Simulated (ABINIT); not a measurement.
# HfPt (Pm-3m) in ABINIT: equation of state

How stiff is HfPt in PBE, and what volume does it want? The cell is scaled to several volumes.

Everything below comes from runs of ABINIT 10.8.3 (patched build). Logs are shortened: lines on timing, memory, paths and dates and some standing lists are left out, and cuts for length are marked. The log counts tension as positive stress, the text compression.

## 1. The crystal as given

Symmetry: Pm-3m, No. 221, cubic system. Conventional cell: a = 3.230 Å, b = 3.230 Å, c = 3.230 Å, α = 90.00°, β = 90.00°, γ = 90.00°. Pt (site symmetry m-3m) is surrounded by 8 Hf at 2.80 Å. Around Hf (site symmetry m-3m) lie 8 Pt at 2.80 Å.

## 2. Equation of state, PBE

File run.abi:

```
# Datasets: one volume each
ndtset 7
getwfk -1
scalecart1 3*0.9795861087
scalecart2 3*0.9864848297
scalecart3 3*0.9932883884
scalecart4 3*1.0000000000
scalecart5 3*1.0066227096
scalecart6 3*1.0131594038
scalecart7 3*1.0196128224

# Pseudopotentials
pp_dirpath "./"
pseudos "Pt.GGA_PBE-JTH.xml, Hf.GGA_PBE-JTH.xml"

# Structure
acell 3.23 3.23 3.23 Angstrom
rprim
     1.0000000000     0.0000000000     0.0000000000
     0.0000000000     1.0000000000     0.0000000000
     0.0000000000     0.0000000000     1.0000000000
ntypat 2
znucl 78 72
natom 2
typat 1 2
xred
     0.5000000000     0.5000000000     0.5000000000
     0.0000000000     0.0000000000     0.0000000000

# Plane-wave basis
ecut 517.016339 eV
pawecutdg 38.0

# k points
kptopt 1
ngkpt 8 8 8
nshiftk 1
shiftk 0.0 0.0 0.0

# Exchange and correlation
ixc 11

# Bands and occupations
nband 15
occopt 3
tsmear 0.05 eV

# SCF cycle
nstep 100
tolvrs 1.0e-9

# Output
iomode 3
prtwf 1
prtden 0
prteig 0
prtebands 0
```

Potentials or basis: JTH PAW PBE v2.0.

On the command line:

```console
abinit run.abi > log 2>&1
```

run.abo:

```text
.Version 10.8.3 of ABINIT
 DATASET    1 : space group Pm -3 m (#221); Bravais cP (primitive cubic)
================================================================================
 Values of the parameters that define the memory need for DATASET  1.
     intxc =       0    ionmov =       0      iscf =      17    lmnmax =      18
     lnmax =       6     mgfft =      24  mpssoang =       3    mqgrid =    3001
     natom =       2  nloc_mem =       2    nspden =       1   nspinor =       1
    nsppol =       1      nsym =      48    n1xccc =       1    ntypat =       2
    occopt =       3   xclevel =       2
       mpw =         876          nfft =       13824          nkpt =          35
 PAW method is used; the additional fine FFT grid is defined by:
   mgfftf=        36    nfftf =     46656
================================================================================
================================================================================
[... 71 lines left out ...]
 DATASET    7 : space group Pm -3 m (#221); Bravais cP (primitive cubic)
================================================================================
 Values of the parameters that define the memory need for DATASET  7.
     intxc =       0    ionmov =       0      iscf =      17    lmnmax =      18
     lnmax =       6     mgfft =      27  mpssoang =       3    mqgrid =    3001
     natom =       2  nloc_mem =       2    nspden =       1   nspinor =       1
    nsppol =       1      nsym =      48    n1xccc =       1    ntypat =       2
    occopt =       3   xclevel =       2
       mpw =         968          nfft =       19683          nkpt =          35
 PAW method is used; the additional fine FFT grid is defined by:
   mgfftf=        36    nfftf =     46656
================================================================================
================================================================================

--------------------------------------------------------------------------------
------------- Echo of variables that govern the present computation ------------
--------------------------------------------------------------------------------
 -outvars: echo values of preprocessed input variables --------
            acell      6.1038153867E+00  6.1038153867E+00  6.1038153867E+00 Bohr
              amu      1.95080000E+02  1.78490000E+02
             ecut      1.90000000E+01 Hartree
           getwfk          -1
              ixc          11
           jdtset        1    2    3    4    5    6    7
         kptrlatt        8    0    0      0    8    0      0    0    8
          kptrlen1     4.78337021E+01
          kptrlen2     4.81705703E+01
          kptrlen3     4.85027916E+01
          kptrlen4     4.88305231E+01
          kptrlen5     4.91539135E+01
          kptrlen6     4.94731037E+01
          kptrlen7     4.97882275E+01
            natom           2
            nband          15
           ndtset           7
            ngfft1         24      24      24
            ngfft2         24      24      24
            ngfft3         24      24      24
            ngfft4         24      24      24
            ngfft5         27      27      27
            ngfft6         27      27      27
            ngfft7         27      27      27
          ngfftdg          36      36      36
             nkpt          35
            nstep         100
             nsym          48
           ntypat           2
           occopt           3
        pawecutdg      3.80000000E+01 Hartree
         pawxcdev           0
           prtden           0
        prtebands           0
           prteig           0
            rprim1     9.7958610870E-01  0.0000000000E+00  0.0000000000E+00
                       0.0000000000E+00  9.7958610870E-01  0.0000000000E+00
                       0.0000000000E+00  0.0000000000E+00  9.7958610870E-01
            rprim2     9.8648482970E-01  0.0000000000E+00  0.0000000000E+00
                       0.0000000000E+00  9.8648482970E-01  0.0000000000E+00
                       0.0000000000E+00  0.0000000000E+00  9.8648482970E-01
            rprim3     9.9328838840E-01  0.0000000000E+00  0.0000000000E+00
                       0.0000000000E+00  9.9328838840E-01  0.0000000000E+00
                       0.0000000000E+00  0.0000000000E+00  9.9328838840E-01
            rprim4     1.0000000000E+00  0.0000000000E+00  0.0000000000E+00
                       0.0000000000E+00  1.0000000000E+00  0.0000000000E+00
                       0.0000000000E+00  0.0000000000E+00  1.0000000000E+00
            rprim5     1.0066227096E+00  0.0000000000E+00  0.0000000000E+00
                       0.0000000000E+00  1.0066227096E+00  0.0000000000E+00
                       0.0000000000E+00  0.0000000000E+00  1.0066227096E+00
            rprim6     1.0131594038E+00  0.0000000000E+00  0.0000000000E+00
                       0.0000000000E+00  1.0131594038E+00  0.0000000000E+00
                       0.0000000000E+00  0.0000000000E+00  1.0131594038E+00
            rprim7     1.0196128224E+00  0.0000000000E+00  0.0000000000E+00
                       0.0000000000E+00  1.0196128224E+00  0.0000000000E+00
                       0.0000000000E+00  0.0000000000E+00  1.0196128224E+00
          spgroup         221
           tolvrs      1.00000000E-09
           tsmear      1.83746611E-03 Hartree
            typat      1  2
           useylm           1
           xangst1     1.5820315656E+00  1.5820315656E+00  1.5820315656E+00
                       0.0000000000E+00  0.0000000000E+00  0.0000000000E+00
           xangst2     1.5931730000E+00  1.5931730000E+00  1.5931730000E+00
                       0.0000000000E+00  0.0000000000E+00  0.0000000000E+00
           xangst3     1.6041607473E+00  1.6041607473E+00  1.6041607473E+00
                       0.0000000000E+00  0.0000000000E+00  0.0000000000E+00
           xangst4     1.6150000000E+00  1.6150000000E+00  1.6150000000E+00
                       0.0000000000E+00  0.0000000000E+00  0.0000000000E+00
           xangst5     1.6256956760E+00  1.6256956760E+00  1.6256956760E+00
                       0.0000000000E+00  0.0000000000E+00  0.0000000000E+00
           xangst6     1.6362524371E+00  1.6362524371E+00  1.6362524371E+00
                       0.0000000000E+00  0.0000000000E+00  0.0000000000E+00
           xangst7     1.6466747082E+00  1.6466747082E+00  1.6466747082E+00
                       0.0000000000E+00  0.0000000000E+00  0.0000000000E+00
            xcart1     2.9896063814E+00  2.9896063814E+00  2.9896063814E+00
                       0.0000000000E+00  0.0000000000E+00  0.0000000000E+00
            xcart2     3.0106606411E+00  3.0106606411E+00  3.0106606411E+00
                       0.0000000000E+00  0.0000000000E+00  0.0000000000E+00
            xcart3     3.0314244743E+00  3.0314244743E+00  3.0314244743E+00
                       0.0000000000E+00  0.0000000000E+00  0.0000000000E+00
            xcart4     3.0519076933E+00  3.0519076933E+00  3.0519076933E+00
                       0.0000000000E+00  0.0000000000E+00  0.0000000000E+00
            xcart5     3.0721195917E+00  3.0721195917E+00  3.0721195917E+00
                       0.0000000000E+00  0.0000000000E+00  0.0000000000E+00
            xcart6     3.0920689790E+00  3.0920689790E+00  3.0920689790E+00
                       0.0000000000E+00  0.0000000000E+00  0.0000000000E+00
            xcart7     3.1117642169E+00  3.1117642169E+00  3.1117642169E+00
                       0.0000000000E+00  0.0000000000E+00  0.0000000000E+00
             xred      5.0000000000E-01  5.0000000000E-01  5.0000000000E-01
                       0.0000000000E+00  0.0000000000E+00  0.0000000000E+00
            znucl       78.00000   72.00000

================================================================================

 chkinp: Checking input parameters for consistency, jdtset=   1.

 chkinp: Checking input parameters for consistency, jdtset=   2.

 chkinp: Checking input parameters for consistency, jdtset=   3.

 chkinp: Checking input parameters for consistency, jdtset=   4.
[... 31 lines left out ...]
 getcut: wavevector=  0.0000  0.0000  0.0000  ngfft=  24  24  24
         ecut(hartree)=     19.000   => boxcut(ratio)=   2.04562

 Fine grid specifications (used for densities):

 getcut: wavevector=  0.0000  0.0000  0.0000  ngfft=  36  36  36
         ecut(hartree)=     38.000   => boxcut(ratio)=   2.16971

--- Pseudopotential description ------------------------------------------------
- pspini: atom type   1  psp file is ./Pt.GGA_PBE-JTH.xml
 Pseudopotential format is: paw10
 basis_size (lnmax)=  6 (lmn_size= 18), orbitals=   0   0   1   1   2   2
 Spheres core radius: rc_sph= 2.51621648
 Shapefunction is SIN type: shapef(r)=[sin(pi*r/rshp)/(pi*r/rshp)]**2
 Radius for shape functions =  2.25451594
 Compensation charge density is not taken into account in XC energy/potential

- pspini: atom type   2  psp file is ./Hf.GGA_PBE-JTH.xml
 Pseudopotential format is: paw10
 basis_size (lnmax)=  6 (lmn_size= 18), orbitals=   0   0   1   1   2   2
 Spheres core radius: rc_sph= 2.41119446
 Shapefunction is SIN type: shapef(r)=[sin(pi*r/rshp)/(pi*r/rshp)]**2
 Radius for shape functions =  2.41119446
 Compensation charge density is not taken into account in XC energy/potential

   2.74387007E+03                                ecore*ucvol(ha*bohr**3)
--------------------------------------------------------------------------------

[... 7 lines left out ...]

     iter   Etot(hartree)      deltaE(h)  residm     nres2
 ETOT  1  -76.416742727704    -7.642E+01 3.359E+00 1.460E+01
 ETOT  2  -77.227611683895    -8.109E-01 6.473E-02 1.691E+01
 ETOT  3  -77.096717655542     1.309E-01 2.063E-02 1.345E+00
 ETOT  4  -77.108496298505    -1.178E-02 1.205E-02 1.378E-01
 ETOT  5  -77.108611835453    -1.155E-04 4.895E-03 1.119E-01
 ETOT  6  -77.108682908830    -7.107E-05 1.503E-03 1.385E-02
 ETOT  7  -77.108769031272    -8.612E-05 9.829E-04 1.230E-02
 ETOT  8  -77.108768952892     7.838E-08 6.312E-04 1.229E-02
 ETOT  9  -77.108742947432     2.601E-05 5.409E-04 5.509E-03
 ETOT 10  -77.108741574442     1.373E-06 3.628E-04 3.377E-03
[... 1306 lines left out ...]
 Cartesian components of stress tensor (hartree/bohr^3)
  sigma(1 1)= -2.22412492E-04  sigma(3 2)=  0.00000000E+00
  sigma(2 2)= -2.22412492E-04  sigma(3 1)=  0.00000000E+00
  sigma(3 3)= -2.22412492E-04  sigma(2 1)=  0.00000000E+00

-Cartesian components of stress tensor (GPa)         [Pressure=  6.5436E+00 GPa]
- sigma(1 1)= -6.54360143E+00  sigma(3 2)=  0.00000000E+00
- sigma(2 2)= -6.54360143E+00  sigma(3 1)=  0.00000000E+00
- sigma(3 3)= -6.54360143E+00  sigma(2 1)=  0.00000000E+00

== END DATASET(S) ==============================================================
================================================================================

 -outvars: echo values of variables after computation  --------
            acell      6.1038153867E+00  6.1038153867E+00  6.1038153867E+00 Bohr
           etotal1    -7.7108736344E+01
           etotal2    -7.7114228953E+01
           etotal3    -7.7118733106E+01
           etotal4    -7.7122334668E+01
           etotal5    -7.7125116976E+01
           etotal6    -7.7127151417E+01
           etotal7    -7.7128509385E+01
            fcart1    -0.0000000000E+00 -0.0000000000E+00 -0.0000000000E+00
                      -0.0000000000E+00 -0.0000000000E+00 -0.0000000000E+00
            fcart2    -0.0000000000E+00 -0.0000000000E+00 -0.0000000000E+00
                      -0.0000000000E+00 -0.0000000000E+00 -0.0000000000E+00
            fcart3    -0.0000000000E+00 -0.0000000000E+00 -0.0000000000E+00
                      -0.0000000000E+00 -0.0000000000E+00 -0.0000000000E+00
            fcart4    -0.0000000000E+00 -0.0000000000E+00 -0.0000000000E+00
                      -0.0000000000E+00 -0.0000000000E+00 -0.0000000000E+00
            fcart5    -0.0000000000E+00 -0.0000000000E+00 -0.0000000000E+00
                      -0.0000000000E+00 -0.0000000000E+00 -0.0000000000E+00
            fcart6    -0.0000000000E+00 -0.0000000000E+00 -0.0000000000E+00
                      -0.0000000000E+00 -0.0000000000E+00 -0.0000000000E+00
            fcart7    -0.0000000000E+00 -0.0000000000E+00 -0.0000000000E+00
                      -0.0000000000E+00 -0.0000000000E+00 -0.0000000000E+00
            rprim1     9.7958610870E-01  0.0000000000E+00  0.0000000000E+00
[... 30 lines left out ...]
           strten6    -3.6431129188E-04 -3.6431129188E-04 -3.6431129188E-04
                       0.0000000000E+00  0.0000000000E+00  0.0000000000E+00
           strten7    -2.2241249178E-04 -2.2241249178E-04 -2.2241249178E-04
                       0.0000000000E+00  0.0000000000E+00  0.0000000000E+00
           xangst1     1.5820315656E+00  1.5820315656E+00  1.5820315656E+00
                       0.0000000000E+00  0.0000000000E+00  0.0000000000E+00
           xangst2     1.5931730000E+00  1.5931730000E+00  1.5931730000E+00
                       0.0000000000E+00  0.0000000000E+00  0.0000000000E+00
           xangst3     1.6041607473E+00  1.6041607473E+00  1.6041607473E+00
                       0.0000000000E+00  0.0000000000E+00  0.0000000000E+00
           xangst4     1.6150000000E+00  1.6150000000E+00  1.6150000000E+00
                       0.0000000000E+00  0.0000000000E+00  0.0000000000E+00
           xangst5     1.6256956760E+00  1.6256956760E+00  1.6256956760E+00
                       0.0000000000E+00  0.0000000000E+00  0.0000000000E+00
           xangst6     1.6362524371E+00  1.6362524371E+00  1.6362524371E+00
                       0.0000000000E+00  0.0000000000E+00  0.0000000000E+00
           xangst7     1.6466747082E+00  1.6466747082E+00  1.6466747082E+00
                       0.0000000000E+00  0.0000000000E+00  0.0000000000E+00
             xred      5.0000000000E-01  5.0000000000E-01  5.0000000000E-01
                       0.0000000000E+00  0.0000000000E+00  0.0000000000E+00
 Calculation completed.
```

Run time: 2.6 min. Hardware: 1 thread of Arm Neoverse V2, shared host; peak memory 0.15 GiB.

Results:

| Quantity | Value |
| --- | --- |
| Equilibrium volume | 18.47 Å³/atom (rough: see the caveat) |
| Bulk modulus | 186 GPa (rough) |

Energy against volume, from the lowest point:
```csv
volume (Å³/atom),energy (meV/atom)
15.838,269.03
16.175,194.30
16.512,133.01
16.849,84.01
17.186,46.16
17.523,18.48
17.860,0.00
```

Caveat: pressures at fixed basis lie under the slope of the energies; the minimum lies near or beyond the end of the volumes run. Spin-orbit coupling is left out, which matters for the levels of Hf, Pt.
